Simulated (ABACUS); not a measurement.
Input of an ABACUS 3.10.1 run:

run_abacus.py

```python
"""ABACUS run from a structure file: ASE reads it, the script writes STRU, KPT and INPUT."""
import re
import subprocess
import spglib
from ase import Atoms
from ase.io import read
from ase.units import Bohr

atoms = read("Gd.cif")
cell, frac, numbers = spglib.standardize_cell((atoms.cell[:], atoms.get_scaled_positions(), atoms.numbers), to_primitive=True, symprec=1e-4)
atoms = Atoms(numbers=numbers, cell=cell, scaled_positions=frac, pbc=True)  # the primitive cell
atoms = atoms[(-atoms.numbers).argsort(kind="stable")]  # ABACUS lists atoms element by element
pseudo = {'Gd': 'Gd.upf'}
orbital = {}
magmoms = None
kmesh = [6, 6, 4]
params = {
    'suffix': 'Gd',
    'calculation': 'cell-relax',
    'basis_type': 'pw',
    'pseudo_dir': './',
    'symmetry': 1,
    'dft_functional': 'pbe',
    'ecutwfc': 52,
    'pseudo_rcut': 10,
    'nspin': 1,
    'nbands': 15,
    'ks_solver': 'dav',
    'smearing_method': 'fd',
    'smearing_sigma': 0.00367493,
    'scf_thr': 1e-08,
    'scf_nmax': 100,
    'mixing_type': 'broyden',
    'mixing_beta': 0.7,
    'cal_force': 1,
    'cal_stress': 1,
    'relax_nmax': 60,
    'force_thr_ev': 0.02,
    'relax_method': 'cg',
    'out_stru': 1,
    'stress_thr': 0.2,
    'press1': 50,
    'press2': 50,
    'press3': 50,
    'kpar': 4,
}

symbols = atoms.get_chemical_symbols()
elements = list(dict.fromkeys(symbols))
lines = ["ATOMIC_SPECIES"] + [f"{e} {atoms.get_masses()[symbols.index(e)]:.4f} {pseudo[e]}" for e in elements]
if orbital:
    lines += ["", "NUMERICAL_ORBITAL"] + [orbital[e] for e in elements]
lines += ["", "LATTICE_CONSTANT", f"{1 / Bohr:.10f}", "", "LATTICE_VECTORS"]
lines += [" ".join(f"{x:.10f}" for x in v) for v in atoms.cell]
lines += ["", "ATOMIC_POSITIONS", "Direct"]
for e in elements:
    lines += ["", e, "0.0", str(symbols.count(e))]
    for i, p in enumerate(atoms.get_scaled_positions(wrap=False)):
        if symbols[i] == e:
            mag = "" if magmoms is None else " mag " + " ".join(str(x) for x in (magmoms[i] if isinstance(magmoms[i], list) else [magmoms[i]]))
            lines.append(" ".join(f"{x:.10f}" for x in p) + " 1 1 1" + mag)
open("STRU", "w").write("\n".join(lines) + "\n")
open("KPT", "w").write("K_POINTS\n0\nGamma\n%d %d %d 0 0 0\n" % tuple(kmesh))
open("INPUT", "w").write("INPUT_PARAMETERS\n" + "".join(f"{k:<20s}{v}\n" for k, v in params.items()))

done = subprocess.run(['mpirun', '-np', '4', 'abacus'])
if done.returncode:
    raise SystemExit(done.returncode)
log = open("OUT.Gd/running_cell-relax.log").read()
print("final energy (eV):", re.findall(r"FINAL_ETOT_IS (\S+)", log))
```

File Gd.cif:

```cif
data_Gd
_cell_length_a 3.63600000
_cell_length_b 3.63600000
_cell_length_c 5.78260000
_cell_angle_alpha 90.00000000
_cell_angle_beta 90.00000000
_cell_angle_gamma 120.00000000
_space_group_name_H-M_alt 'P6_3/mmc'
_space_group_name_Hall '-P 6c 2c'
_space_group_IT_number 194
loop_
_space_group_symop_operation_xyz
'x,y,z'
'-x,-y,-z'
'x-y,x,z+1/2'
'-x+y,-x,-z+1/2'
'-y,x-y,z'
'y,-x+y,-z'
'-x,-y,z+1/2'
'x,y,-z+1/2'
'-x+y,-x,z'
'x-y,x,-z'
'y,-x+y,z+1/2'
'-y,x-y,-z+1/2'
'-y,-x,-z+1/2'
'y,x,z+1/2'
'-x,-x+y,-z'
'x,x-y,z'
'-x+y,y,-z+1/2'
'x-y,-y,z+1/2'
'y,x,-z'
'-y,-x,z'
'x,x-y,-z+1/2'
'-x,-x+y,z+1/2'
'x-y,-y,-z'
'-x+y,y,z'
loop_
_atom_site_label
_atom_site_type_symbol
_atom_site_symmetry_multiplicity
_atom_site_Wyckoff_symbol
_atom_site_fract_x
_atom_site_fract_y
_atom_site_fract_z
_atom_site_occupancy
Gd1 Gd 2 c 0.6666666667 0.3333333333 0.7500000000 1
```

Potentials or basis: PseudoDojo NC SR 0.4.1 PBE standard, lanthanides 3+ (f in core), plane waves.

Launch:

```bash
$ OMP_NUM_THREADS=1 python run_abacus.py > log
```

(1) Predict the band gap on the k mesh.

## Answers

(1) none (metal or under the smearing width).

Caveat: the 4f electrons are frozen in the core as for a trivalent ion, so they carry no moment and show no levels; the run has no spin polarisation.

The PBE cell relaxation behind this (2 atoms in its input) needed 14 s (wall time) on 4 MPI ranks of Intel Xeon 6975P-C (Granite Rapids). The host was shared with other jobs, which can slow a run.
